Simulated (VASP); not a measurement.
# Fe: single point with PBE

The system is Fe.

```
CELL_PARAMETERS angstrom
2.41537 0.00000 0.00000
1.20126 2.35867 0.00000
0.00726 -0.00016 4.27309
ATOMIC_POSITIONS crystal
Fe 0.13700 0.22948 0.25000
Fe 0.86300 0.77052 0.75000
```

This isn't the form of Fe at room conditions, which is bcc.

```
Program                : VASP 6.6.1
Task                   : single point
Functional             : PBE
Potentials or basis    : VASP PAW PBE potentials, release 64 (Fe)
Cutoff                 : 520 eV
k mesh                 : 12 × 11 × 6
Occupations            : fermi-dirac, width 0.05 eV
Spin                   : collinear spin, ferromagnetic start
Starting moments       : [3.0, 3.0] μB
Further INCAR settings : ALGO = Normal; EDIFF = 1e-07; NBANDS = 19
```

```yaml
Pressure: -3.3 GPa
Largest_force: 0.067 eV/Å
Band_gap_on_the_k_mesh: none (metal or under the smearing width)
Net_moment: 5.04 μB per cell
Site_moments: Fe +2.52 μB
Valence_electrons_inside_the_program's_atomic_spheres: Fe 7.15
```

Forces in eV/Å, atoms in the order of the input:
```
Fe   0.026 -0.061  0.000
Fe  -0.026  0.061  0.000
```

Stress tensor (GPa, compression positive):
```
-3.11 -0.25  0.06
-0.25 -4.01  0.00
 0.06  0.00 -2.69
```

Levels at points of the mesh, in eV from the Fermi level:
Spin up:
```
           k point  band 8  band 9  band 10  band 11  band 12  band 13
(0.00, 0.00, 0.00)   -1.74   -1.27    -1.06    -0.50    -0.36     5.65
(0.50, 0.00, 0.00)   -0.75   -0.41    -0.39     1.45     4.18     8.84
(0.00, 0.00, 0.50)   -2.00   -1.27    -1.27    -0.90    -0.90    13.31
(0.50, 0.00, 0.50)   -0.99   -0.24    -0.24     2.31     2.33     7.16
```
Spin down:
```csv
k point,band 4,band 5,band 6,band 7,band 8,band 9
"(0.00, 0.00, 0.00)",-0.82,-0.23,0.30,0.38,0.89,0.96
"(0.50, 0.00, 0.00)",-0.76,-0.10,0.28,0.29,2.06,2.18
"(0.00, 0.00, 0.50)",-1.01,-0.47,-0.47,0.69,0.69,1.34
"(0.50, 0.00, 0.50)",-1.52,0.57,0.57,1.27,1.27,2.26
```

It took 3.9 min on 1 thread of Intel(R) Xeon(R) Platinum 8559C (Emerald Rapids), with other jobs on the host, peak memory 0.35 GiB.
